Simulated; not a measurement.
VMoO5: relaxation

The input file (plane waves):

```yaml
crystal:
  lattice:
    - [6.667404, 0.0, 0.0]
    - [0.0, 6.667404, 0.0]
    - [0.0, 0.0, 4.303068]
  atoms:
    - { symbol: O, position: [0.25, 0.25, 0.2327] }
    - { symbol: O, position: [0.75, 0.75, 0.7673] }
    - { symbol: O, position: [0.7034, 0.4623, 0.2597] }
    - { symbol: O, position: [0.0377, 0.7034, 0.2597] }
    - { symbol: O, position: [0.7966, 0.0377, 0.2597] }
    - { symbol: O, position: [0.4623, 0.7966, 0.2597] }
    - { symbol: O, position: [0.2966, 0.5377, 0.7403] }
    - { symbol: O, position: [0.9623, 0.2966, 0.7403] }
    - { symbol: O, position: [0.2034, 0.9623, 0.7403] }
    - { symbol: O, position: [0.5377, 0.2034, 0.7403] }
    - { symbol: Mo, position: [0.25, 0.75, 0.5] }
    - { symbol: Mo, position: [0.75, 0.25, 0.5] }
    - { symbol: V, position: [0.25, 0.25, 0.8395] }
    - { symbol: V, position: [0.75, 0.75, 0.1605] }
  symmetry: { tolerance: 0.0003 }
kpoints:
  mp_grid: { grid: [4, 4, 5], shift: [0, 0, 0] }
magnetization:
  spin_polarized: false
scf:
  occupations: { method: fermi_dirac }
  lower_state_search: "off"
hamiltonian:
  pseudopotentials: { kind: paw }
  xc: pbe
basis:
  ecutwfc: 420
  fft_grid_basis: typed
relax:
  max_steps: 80
  cell: { p_target: 20.0 }
output:
  forces: true
  stress: true
  eigenvalues: true
  bader: true
  populations: true
  elf: true
  write_potential: true
  volumetric_format: npy
  dos:
    e_range: [-12, 8]
    de: 0.05
    projected: { site_lists: { Mo: [Mo], O: [O], V: [V] } }
checkpoint:
  read: saved_state
```

The command:

```bash
dft run input.yaml --threads 2 --pin off --max-ram 3584MiB --backend cpu --events-out ev --progress --plain --runs-dir out
```

Origin of the cell: a database entry, scaled a little.

The smearing width isn't typed, so it takes its default of 0.1 eV.

The saved state is a converged single point of the same cell.

Steps («new basis» is an SCF on plane waves selected anew at the same cell):

| step | ΔH (meV/atom) | max force component (eV/Å) | P (GPa) | volume (Å³) | SCF iterations | step was |
| --- | --- | --- | --- | --- | --- | --- |
| 1 | 0.0 | 2.972 | -5.02 | 191.29 | 7 | accepted |
| 2 | -184.6 | 0.896 | 11.18 | 169.95 | 8 | accepted |
| 3 | -243.5 | 0.855 | 23.23 | 154.72 | 8 | accepted |
| 4 | -258.2 | 0.724 | 22.06 | 150.91 | 7 | accepted |
| 5 | -269.3 | 0.404 | 18.46 | 146.10 | 7 | accepted |
| 6 | -272.4 | 0.138 | 19.93 | 147.86 | 6 | accepted |
| 7 | -273.5 | 0.121 | 20.31 | 147.63 | 6 | accepted |
| 8 | -273.7 | 0.107 | 20.07 | 147.63 | 6 | accepted |
| 9 | -273.9 | 0.070 | 20.46 | 147.26 | 6 | accepted |
| 10 | -273.6 | 0.136 | 19.35 | 147.98 | 6 | rejected |
| 11 | -273.9 | 0.017 | 20.10 | 147.54 | 9 | accepted |
| 12 | -273.9 | 0.002 | 20.00 | 147.60 | 6 | accepted |
| 13 | -269.8 | 0.006 | 19.26 | 147.60 | 7 | new basis |
| 14 | -270.1 | 0.011 | 19.99 | 146.91 | 6 | accepted |
| 15 | -270.2 | 0.002 | 19.99 | 146.83 | 6 | accepted |
| 16 | -269.9 | 0.002 | 19.95 | 146.83 | 6 | new basis |
| 17 | -269.9 | 0.000 | 20.00 | 146.79 | 6 | accepted |
| 18 | -269.9 | 0.000 | 20.00 | 146.79 | 7 | new basis |

Before:

Space group P4/n (No. 85); the run's cell has a = 6.667 Å, b = 6.667 Å, c = 4.303 Å, α = 90.00°, β = 90.00°, γ = 90.00°. Shortest distances: O–V 1.69 Å, Mo–O 1.78 Å, O–O 2.75 Å.

The relaxed structure.

Space group P4/n (No. 85); the run's cell has a = 6.279 Å, b = 6.279 Å, c = 3.723 Å, α = 90.00°, β = 90.00°, γ = 90.00°. Shortest distances: O–V 1.64 Å, Mo–O 1.77 Å, O–O 2.59 Å, Mo–V 3.40 Å.

```
CELL_PARAMETERS angstrom
6.27944 0.00000 0.00000
0.00000 6.27944 0.00000
0.00000 0.00000 3.72261
ATOMIC_POSITIONS crystal
O 0.25000 0.25000 0.28685
O 0.75000 0.75000 0.71315
O 0.66250 0.46534 0.23023
O 0.03466 0.66250 0.23023
O 0.83750 0.03466 0.23023
O 0.46534 0.83750 0.23023
O 0.33750 0.53466 0.76977
O 0.96534 0.33750 0.76977
O 0.16250 0.96534 0.76977
O 0.53466 0.16250 0.76977
Mo 0.25000 0.75000 0.50000
Mo 0.75000 0.25000 0.50000
V 0.25000 0.25000 0.84706
V 0.75000 0.75000 0.15294
```

```yaml
Enthalpy_lowered_by: 269.9 meV/atom
Volume_change: -23.26 %
Final_pressure: 20.00 GPa
Relaxation_steps_listed: 18
```

Caveats: no spin polarisation, so a magnetic state may lie lower; the database entry stands far from equilibrium and may be faulty; the k mesh is coarse if the cell is a metal; the relaxation held the start's symmetry, so the end may be a saddle point.

It ran for 2.8 min on 2 threads of AMD EPYC 7B13 (Zen 3) (shared host), peak memory 0.69 GiB, from a saved density.
